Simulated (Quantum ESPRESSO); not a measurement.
The system is HfS2.

```xyz
3
Lattice="3.6397 0.0000 0.0000 -1.8198 3.1520 0.0000 0.0000 0.0000 6.0556" Properties=species:S:1:pos:R:3 pbc="T T T"
Hf    0.0000    0.0000    0.0000
S     0.0000    2.1014    1.4294
S     1.8198    1.0507    4.6262
```

The cell is a database's computed one.

Base run:

- Program: Quantum ESPRESSO 7.5
- Functional: WC
- Potentials or basis: PseudoDojo 0.4.1 SR PBE standard
- Cutoff: 789 eV
- Density cutoff: 3157 eV
- k mesh: 8 × 8 × 4, shifted
- Occupations: fermi-dirac, width 0.05 eV
- Spin: no spin polarisation

Its results: pressure -1.0 GPa; largest force 0.039 eV/Å; electronic dielectric tensor (diagonal) 10.72, 10.72, 4.67.

Problem. After a change of settings the same cell gave: pressure 5.5 GPa; largest force 0.429 eV/Å; electronic dielectric tensor (diagonal) 10.08, 10.08, 4.52. Which change was it?
A. functional from WC to PBE
B. functional from WC to LDA; potentials or basis from PseudoDojo 0.4.1 SR PBE standard to PseudoDojo 0.4.1 SR LDA standard
C. functional from WC to BLYP
D. functional from WC to PBEsol; potentials or basis from PseudoDojo 0.4.1 SR PBE standard to PseudoDojo 0.4.1 SR PBEsol standard

Solution. C.

BLYP binds less tightly than WC, so the same cell stands under more pressure.

Caveats: the potentials were made for another functional, which shifts forces and pressure; this functional lacks dispersion, which binds the layers, so the pressure and a relaxed spacing across them are unreliable; the cell is more than 3 GPa from zero pressure, which shifts response properties (some runs).

Timing: 5 timed runs behind this (inputs of 3 atoms) took 14 to 18 min of wall time each (median 16 min), on one thread of Intel Xeon at 2.5 GHz (Skylake/Cascade Lake). The hosts were shared, so the times are rough.
